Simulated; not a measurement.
## Ag: the effect of functional

Crystal: Ag.

```
CELL_PARAMETERS angstrom
-1.62186 1.62186 1.62186
1.62186 -1.62186 1.62186
1.62186 1.62186 -1.62186
ATOMIC_POSITIONS crystal
Ag 0.00000 0.00000 0.00000
```

This isn't the form of Ag at room conditions, which is fcc.

The cell isn't the ideal one: volume scaled by 0.94.

Alike in all runs:

| Quantity | Value |
| --- | --- |
| Program | unnamed code |
| Task | single point |
| Potentials or basis | all-electron LAPW, scalar-relativistic |
| Cutoff | 256 eV (chosen from the basis error) |
| Basis error allowed | 0.001 eV/atom |
| k mesh | 11 × 11 × 11 |
| Occupations | fermi-dirac, width 0.05 eV |
| Spin | no spin polarisation |

Question: One run gave: pressure 2.3 GPa. Which functional did it use?
A. LDA
B. r2SCAN
C. PBEsol

Answer: B.

```csv
functional,pressure (GPa)
LDA,-6.5
PBEsol,-1.8
r2SCAN,2.3
```

Timing: 3 timed runs behind this took 4.2 to 6.7 s of wall time each, on one thread of Arm Neoverse N1 or Arm Neoverse V1. The hosts were shared with other jobs. The program was a development build.
